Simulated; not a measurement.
# B2W (P6/mmm): notebook

The runs below take B2W through band structure, single point, equation of state, with r2SCAN.

Everything below comes from runs of the program. Logs are shortened: lines on timing, memory, paths and dates and some standing lists are left out, and cuts for length are marked.

### 1 The crystal as given

Symmetry: P6/mmm, No. 191, hexagonal system. The conventional cell has a = 3.020 Å, b = 3.020 Å, c = 3.050 Å, α = 90.00°, β = 90.00°, γ = 120.00°. W (site symmetry 6/mmm) is surrounded by 12 B at 2.32 Å. B (site symmetry -6m2) is surrounded by 3 B at 1.74 Å.

### 2 Band structure, r2SCAN

Contents of input.yaml:

```yaml
crystal:
  lattice:
    - [3.02, 0.0, 0.0]
    - [-1.51, 2.6153967194, 0.0]
    - [0.0, 0.0, 3.05]
  atoms:
    - { symbol: W, position: [0.0, 0.0, 0.0] }
    - { symbol: B, position: [0.6666666667, 0.3333333333, 0.5] }
    - { symbol: B, position: [0.3333333333, 0.6666666667, 0.5] }
hamiltonian:
  xc: r2scan
  pseudopotentials: { kind: paw }
kpoints:
  mp_grid: { grid: [10, 10, 9] }
  band_path:
    path:
      - [[0.0, 0.0, 0.0], [0.5, 0.0, 0.0], [0.3333333333, 0.3333333333, 0.0], [0.0, 0.0, 0.0], [0.0, 0.0, 0.5], [0.5, 0.0, 0.5], [0.3333333333, 0.3333333333, 0.5], [0.0, 0.0, 0.5]]
      - [[0.5, 0.0, 0.5], [0.5, 0.0, 0.0]]
      - [[0.3333333333, 0.3333333333, 0.0], [0.3333333333, 0.3333333333, 0.5]]
    npoints: 14
scf:
  occupations: { method: fermi_dirac, width: 0.05 }
  n_extra_bands: 7
output:
  forces: true
  stress: true
  eigenvalues: true
  fatbands: false
```

Potentials or basis: built-in PAW.

Run with:

```console
$ dft run input.yaml --threads 2 --pin off --max-ram 5632MiB --backend cpu --events-out ev --progress --plain --runs-dir out
```

Standard output:

```text
Warning: RAYON_NUM_THREADS=2 ignored (pool sized by the plan → 2); use --threads N
scf.n_extra_bands = 7 over 10 filled bands (N_el = 20.0): the run solves 17 bands
Engine: dft, aarch64-unknown-linux-gnu
Pseudopotentials: kind: paw
Pseudopotential: W, paw, valence charge 14, recommended cutoff 500 eV (meta_gga), W.paw
Pseudopotential: B, paw, valence charge 3, recommended cutoff 500 eV (meta_gga), B.paw
Functional definition: r2SCAN
  parameter k0 = 0.174
  parameter k1 = 0.065
  parameter a1 = 4.9479
  exchange = r2scan_x(k0 = k0, k1 = k1, a1 = a1)
  correlation = r2scan_c
Crystal: 3 atoms, lattice volume = 24.090 Å³
Basis set: ecut = 500 eV, 635 PW (Γ), exchange–correlation on 96×96×96 points (64 copies of the dense FFT grid, shifted against one another)
Bands: 17, of which v1, the nominal top of the filled ones, is band 10 counted from 1 (9 counted from 0)
Symmetry: 24 space group operations
Space group: P6/mmm (ITA 191), of the structure as read, at distance tolerance 2.9e-5 Å
k-points: 70 of 900
Non-local potential: W, projectors of the file, l = 0: 3, l = 1: 2, l = 2: 2, l = 3: 1
Non-local potential: B, projectors of the file, l = 0: 2, l = 1: 2, l = 2: 1
PAW form: soft (Blöchl's): semilocal exchange-correlation on the pseudo side does not see the compensation charge
PAW frozen core: W, regenerated for the run's functional (the file was generated under x = pbe(κ = 0.804, μ = 0.2195149727645171), c = pbe(β = 0.06672455060314922))
PAW frozen core: B, regenerated for the run's functional (the file was generated under x = pbe(κ = 0.804, μ = 0.2195149727645171), c = pbe(β = 0.06672455060314922))
PAW one-centre angular grid: W, 590 points (default); XC on 160 Gauss nodes
PAW one-centre angular grid: B, 302 points (default); XC on 160 Gauss nodes
Initial density: superposition of atomic densities (neutral atoms: chi_scale 0, normalization atom), corrected by the library's trained network
Initial wavefunctions: pseudopotential atomic-orbital guess
Functional: x = r2scan, c = r2scan; τ floored in thin density (d = 2e-4 eV/Å³)
SCF iter   1: F=—  HF=-10710.214614 eV  |F-HF|=—  |Δ(HF+E_count)|=         —  Δρ=8.59e-3  dr2=1.83e-2  dr2_τ=4.00e-1  ethr=1.77e-3  ⟨swp⟩=6.0  Hψ=6444  notcnv=0  defer=12
preconditioner: auto → none  [metal: Δε(μ)=0.033 eV  Ē_g=13.655 eV  σ=0.050 eV  W_gap=0.16  n_scr=8 (ndim 8)  ℏωp=26.2 eV  f_vac=0.000  D(μ)=1.16/eV (n_scr^D=8)  sad-step TF]
SCF iter   2: F=—  HF=-10710.294374 eV  |F-HF|=—  |Δ(HF+E_count)|=   7.98e-2  Δρ=5.07e-3  dr2=3.56e-3  dr2_τ=2.46e-4  ethr=9.14e-5  ⟨swp⟩=2.0  Hψ=2559  notcnv=0  defer=101
SCF iter   3: F=—  HF=-10710.294930 eV  |F-HF|=—  |Δ(HF+E_count)|=   5.56e-4  Δρ=8.81e-4  dr2=1.66e-4  dr2_τ=5.62e-5  ethr=1.78e-5  ⟨swp⟩=2.1  Hψ=1499  notcnv=0  defer=101
SCF iter   4: F=—  HF=-10710.294911 eV  |F-HF|=—  |Δ(HF+E_count)|=   1.91e-5  Δρ=2.00e-4  dr2=4.00e-6  dr2_τ=2.11e-6  ethr=8.31e-7  ⟨swp⟩=2.8  Hψ=1703  notcnv=0  defer=101
SCF iter   5: F=—  HF=-10710.294913 eV  |F-HF|=—  |Δ(HF+E_count)|=   2.27e-6  Δρ=5.05e-5  dr2=3.29e-7  dr2_τ=1.16e-7  ethr=2.00e-8  ⟨swp⟩=2.4  Hψ=1689  notcnv=0  defer=101
SCF iter   6: F=-10710.294913 eV  HF=-10710.294913 eV  |F-HF|=1.81e-8  |Δ(HF+E_count)|=   1.10e-7  Δρ=2.46e-5  dr2=6.40e-8  dr2_τ=8.16e-9  ethr=5.00e-10  ⟨swp⟩=9.0  Hψ=5209  notcnv=0
SCF 1 converged in 6 iterations: F = -10710.294913 eV  dr2 = 6.40e-8
NSCF: frozen V_eff on 129 k-points
SCF converged after 6 iterations
Free energy (F): -10710.294913 eV
Harris-Foulkes:  -10710.294913 eV  (|F-HF|=1.81e-8)
Internal energy: -10710.285799 eV  (E = F + TS)
E sigma→0 (E₀):  -10710.290356 eV
Entropy (-TS):   -0.009114 eV (-3.038 meV/atom)
Fermi energy:    22.937265 eV
--- Per-component energies (eV) ---
  E_band       = -32.488482
  E_kinetic    = 566.273346
  E_local      = -628.520384  (includes V_loc(G=0)·N_el)
  E_nonlocal   = 23.340635
  E_hartree    = 239.968665
  E_xc         = -317.495165
  E_vxc        = -350.980166  (∫ρ·V_xc dr)
  E_paw        = -8754.519671  (= ΣΔE_a)
  E_vpaw       = -140.394681  (= ΣTr[D̂ρ^β])
  E_aug_tail   = -0.000056  (compensation charges beyond the density's cutoff)
  E_vtau       = 17.855253  (kinetic-family band-sum trace: ∫τ·v_τ [+ j·A + Jᵃ·Aᵃ] dr)
  E_ewald      = -1838.708337
  E_core_change = -0.624833  (= ΣΔE_core)
  E_smearing   = -0.009114  (= −TS)
  E_closure    = -0.000000  (closes the sum)
  Σ components = -10710.294913   (vs F -10710.294913, Δ=0.00e0)
--- Forces (eV/Å), atoms counted from 1 ---
  atom   1  W      0.00000000    -0.00000000     0.00000000
  atom   2  B     -0.00000000     0.00000000     0.00000000
  atom   3  B      0.00000000    -0.00000000    -0.00000000
  max |Σ_I F_I| component: 5.42e-31 eV/Å
--- Stress (GPa, compression-positive) ---
       27.444782      -0.000000      -0.000000
       -0.000000      27.444782      -0.000000
       -0.000000      -0.000000      43.188708
  P = ⅓ Tr σ = 32.6928 GPa (326.928 kbar)
--- Band table (eV; the first three rows and the last of 70) ---
  k-point 0: bands = ["-54.1701", "-17.9143", "-17.6375", "-17.6375", "5.1126", "16.3369", "16.3369", "16.4743", "18.9412", "23.3158", "23.3158", "26.5300", "26.5300", "26.5348", "26.5348", "26.6862", "31.1941"]
  k-point 1: bands = ["-54.1679", "-17.9705", "-17.6324", "-17.6324", "5.3811", "15.7971", "16.5224", "16.5224", "19.4754", "22.2432", "22.2432", "25.8849", "25.8849", "26.6586", "28.0134", "28.0134", "31.1667"]
  k-point 2: bands = ["-54.1621", "-18.1105", "-17.6196", "-17.6196", "6.1410", "14.3456", "17.0756", "17.0756", "20.6798", "20.7554", "20.7554", "24.3531", "24.3531", "26.5885", "30.6798", "30.6798", "31.1009"]
  k-point 69: bands = ["-54.1063", "-18.2090", "-18.0805", "-17.9620", "9.8501", "10.8718", "14.8991", "16.2469", "16.3608", "24.7821", "26.8652", "27.1286", "27.4049", "28.7946", "28.8024", "32.1425", "32.9660"]
```

It took 3.4 s on 2 threads of Arm Neoverse V1, shared host; peak memory 0.37 GiB.

Results:

```yaml
Free_energy: -10710.2949 eV
Pressure: 32.7 GPa
Band_gap_on_the_k_mesh: none (metal or under the smearing width)
```

Levels at the corners of the path, in eV from the Fermi level:
| point | band 8 | band 9 | band 10 | band 11 | band 12 | band 13 |
| --- | --- | --- | --- | --- | --- | --- |
| Γ | -6.46 | -4.00 | 0.38 | 0.38 | 3.59 | 3.59 |
| M | -6.72 | -5.83 | -0.70 | 1.50 | 1.58 | 2.45 |
| K | -5.17 | -5.17 | -1.02 | -1.02 | -0.50 | 8.17 |
| Γ | -6.46 | -4.00 | 0.38 | 0.38 | 3.59 | 3.59 |
| A | -3.92 | -3.11 | -3.11 | -2.82 | -2.82 | 0.87 |
| L | -8.45 | -5.48 | 2.14 | 2.23 | 3.24 | 5.51 |
| H | -6.59 | -6.59 | 1.88 | 3.84 | 5.11 | 5.11 |
| A | -3.92 | -3.11 | -3.11 | -2.82 | -2.82 | 0.87 |
| L | -8.45 | -5.48 | 2.14 | 2.23 | 3.24 | 5.51 |
| M | -6.72 | -5.83 | -0.70 | 1.50 | 1.58 | 2.45 |
| K | -5.17 | -5.17 | -1.02 | -1.02 | -0.50 | 8.17 |
| H | -6.59 | -6.59 | 1.88 | 3.84 | 5.11 | 5.11 |

Caveat: the pressure on the cell as given is tens of GPa; spin-orbit coupling is left out, which moves the levels of the heavy elements; the PAW data sets come from PBE, with cores solved anew for the run's functional, which leaves a small shift of forces and pressure.

### 3 Single point, r2SCAN, 7.55 Å³/atom (volume scaled by 0.94)

Contents of input.yaml:

```yaml
crystal:
  lattice:
    - [2.9583500483, 0.0, 0.0]
    - [-1.4791750242, 2.5620062951, 0.0]
    - [0.0, 0.0, 2.9877376316]
  atoms:
    - { symbol: W, position: [0.0, 0.0, 0.0] }
    - { symbol: B, position: [0.6666666667, 0.3333333333, 0.5] }
    - { symbol: B, position: [0.3333333333, 0.6666666667, 0.5] }
hamiltonian:
  xc: r2scan
  pseudopotentials: { kind: paw }
kpoints:
  mp_grid: { grid: [10, 10, 9] }
scf:
  occupations: { method: fermi_dirac, width: 0.05 }
output:
  forces: true
  stress: true
  eigenvalues: true
```

Potentials or basis: built-in PAW.

Run with:

```console
$ dft run input.yaml --threads 2 --pin off --max-ram 5632MiB --backend cpu --events-out ev --progress --plain --runs-dir out
```

It took 2 s on 2 threads of Arm Neoverse V1, shared host; peak memory 0.36 GiB.

It converged, with:

```
Free energy            : -10709.8587 eV
Pressure               : 65.6 GPa
Band gap on the k mesh : none (metal or under the smearing width)
```

Caveat: the PAW data sets come from PBE, with cores solved anew for the run's functional, which leaves a small shift of forces and pressure.

### 4 Single point, r2SCAN, 7.71 Å³/atom (volume scaled by 0.96)

Changes to input.yaml since step 3:

```diff
@@ -2,5 +2,5 @@
   lattice:
-    - [2.9583500483, 0.0, 0.0]
-    - [-1.4791750242, 2.5620062951, 0.0]
-    - [0.0, 0.0, 2.9877376316]
+    - [2.9791841858, 0.0, 0.0]
+    - [-1.4895920929, 2.5800491874, 0.0]
+    - [0.0, 0.0, 3.0087787307]
   atoms:
```

Run with:

```console
$ dft run input.yaml --threads 2 --pin off --max-ram 5632MiB --backend cpu --events-out ev --progress --plain --runs-dir out
```

Run time: 2 s. Hardware: 2 threads of Arm Neoverse V1, shared host; peak memory 0.36 GiB.

It converged, with:

| Item | Value |
| --- | --- |
| Free energy | -10710.0376 eV |
| Pressure | 53.6 GPa |
| Band gap on the k mesh | none (metal or under the smearing width) |

Caveat: the PAW data sets come from PBE, with cores solved anew for the run's functional, which leaves a small shift of forces and pressure.

### 5 Single point, r2SCAN, 7.87 Å³/atom (volume scaled by 0.98)

Changes to input.yaml since step 4:

```diff
@@ -2,5 +2,5 @@
   lattice:
-    - [2.9791841858, 0.0, 0.0]
-    - [-1.4895920929, 2.5800491874, 0.0]
-    - [0.0, 0.0, 3.0087787307]
+    - [2.9997309329, 0.0, 0.0]
+    - [-1.4998654665, 2.5978431924, 0.0]
+    - [0.0, 0.0, 3.0295295846]
   atoms:
```

Run with:

```console
$ dft run input.yaml --threads 2 --pin off --max-ram 5632MiB --backend cpu --events-out ev --progress --plain --runs-dir out
```

It took 2 s on 2 threads of Arm Neoverse V1, shared host; peak memory 0.37 GiB.

It converged, with:

* Free energy: -10710.1819 eV
* Pressure: 42.6 GPa
* Band gap on the k mesh: none (metal or under the smearing width)

Caveat: the PAW data sets come from PBE, with cores solved anew for the run's functional, which leaves a small shift of forces and pressure.

### 6 Single point, r2SCAN, 8.03 Å³/atom

Changes to input.yaml since step 5:

```diff
@@ -2,5 +2,5 @@
   lattice:
-    - [2.9997309329, 0.0, 0.0]
-    - [-1.4998654665, 2.5978431924, 0.0]
-    - [0.0, 0.0, 3.0295295846]
+    - [3.02, 0.0, 0.0]
+    - [-1.51, 2.6153967194, 0.0]
+    - [0.0, 0.0, 3.05]
   atoms:
@@ -20 +20,5 @@
   eigenvalues: true
+  write_density: true
+  write_potential: true
+  elf: true
+  volumetric_format: npy
```

Potentials or basis: built-in PAW.

Run with:

```console
$ dft run input.yaml --threads 2 --pin off --max-ram 5632MiB --backend cpu --events-out ev --progress --plain --runs-dir out
```

Wall time 2.5 s (2 threads of Arm Neoverse V1, shared host); peak memory 0.37 GiB.

The run converged. Its results:

```
Free energy            : -10710.2949 eV
Pressure               : 32.7 GPa
Band gap on the k mesh : none (metal or under the smearing width)
```

Caveat: the PAW data sets come from PBE, with cores solved anew for the run's functional, which leaves a small shift of forces and pressure.

### 7 Single point, r2SCAN, 8.19 Å³/atom (volume scaled by 1.02)

Changes to input.yaml since step 6:

```diff
@@ -2,5 +2,5 @@
   lattice:
-    - [3.02, 0.0, 0.0]
-    - [-1.51, 2.6153967194, 0.0]
-    - [0.0, 0.0, 3.05]
+    - [3.0400005829, 0.0, 0.0]
+    - [-1.5200002914, 2.6327177323, 0.0]
+    - [0.0, 0.0, 3.0701992642]
   atoms:
@@ -20,5 +20 @@
   eigenvalues: true
-  write_density: true
-  write_potential: true
-  elf: true
-  volumetric_format: npy
```

Run with:

```console
$ dft run input.yaml --threads 2 --pin off --max-ram 5632MiB --backend cpu --events-out ev --progress --plain --runs-dir out
```

It took 2 s on 2 threads of Arm Neoverse V1, shared host; peak memory 0.37 GiB.

The run converged. Its results:

```yaml
Free_energy: -10710.3794 eV
Pressure: 23.7 GPa
Band_gap_on_the_k_mesh: none (metal or under the smearing width)
```

Caveat: the PAW data sets come from PBE, with cores solved anew for the run's functional, which leaves a small shift of forces and pressure.

### 8 Single point, r2SCAN, 8.35 Å³/atom (volume scaled by 1.04)

Changes to input.yaml since step 7:

```diff
@@ -2,5 +2,5 @@
   lattice:
-    - [3.0400005829, 0.0, 0.0]
-    - [-1.5200002914, 2.6327177323, 0.0]
-    - [0.0, 0.0, 3.0701992642]
+    - [3.0597413995, 0.0, 0.0]
+    - [-1.5298706998, 2.649813781, 0.0]
+    - [0.0, 0.0, 3.0901361817]
   atoms:
```

Run with:

```console
$ dft run input.yaml --threads 2 --pin off --max-ram 5632MiB --backend cpu --events-out ev --progress --plain --runs-dir out
```

Run time: 2 s. Hardware: 2 threads of Arm Neoverse V1, shared host; peak memory 0.37 GiB.

The run converged. Its results:

* Free energy: -10710.4380 eV
* Pressure: 15.4 GPa
* Band gap on the k mesh: none (metal or under the smearing width)

Caveat: the PAW data sets come from PBE, with cores solved anew for the run's functional, which leaves a small shift of forces and pressure.

### 9 Single point, r2SCAN, 8.51 Å³/atom (volume scaled by 1.06)

Changes to input.yaml since step 8:

```diff
@@ -2,5 +2,5 @@
   lattice:
-    - [3.0597413995, 0.0, 0.0]
-    - [-1.5298706998, 2.649813781, 0.0]
-    - [0.0, 0.0, 3.0901361817]
+    - [3.0792307237, 0.0, 0.0]
+    - [-1.5396153619, 2.6666920308, 0.0]
+    - [0.0, 0.0, 3.1098191084]
   atoms:
```

Potentials or basis: built-in PAW.

Run with:

```console
$ dft run input.yaml --threads 2 --pin off --max-ram 5632MiB --backend cpu --events-out ev --progress --plain --runs-dir out
```

Run time: 2 s. Hardware: 2 threads of Arm Neoverse V1, shared host; peak memory 0.37 GiB.

Results (log left out):

- Free energy: -10710.4730 eV
- Pressure: 8.0 GPa
- Band gap on the k mesh: none (metal or under the smearing width)

Caveat: the PAW data sets come from PBE, with cores solved anew for the run's functional, which leaves a small shift of forces and pressure.

### 10 Equation of state, r2SCAN

This step only gathers the single runs of the series.

Results:

- Equilibrium volume: 8.70 Å³/atom (rough: see the caveat)
- Bulk modulus at fixed shape and positions: 347 GPa (rough)

Energy against volume, from the lowest point:
```
volume (Å³/atom)  energy (meV/atom)
           7.548             204.75
           7.709             145.14
           7.870              97.03
           8.030              59.36
           8.191              31.19
           8.351              11.66
           8.512               0.00
```

Caveat: the minimum lies near or beyond the end of the volumes run; the cell was scaled at fixed shape and fractional positions, which overstates the stiffness of a crystal with free parameters, most of all of layers and chains; the PAW data sets were made with another functional, which shifts forces and pressure a little. The run has no spin-orbit coupling, so splittings on W are missing.
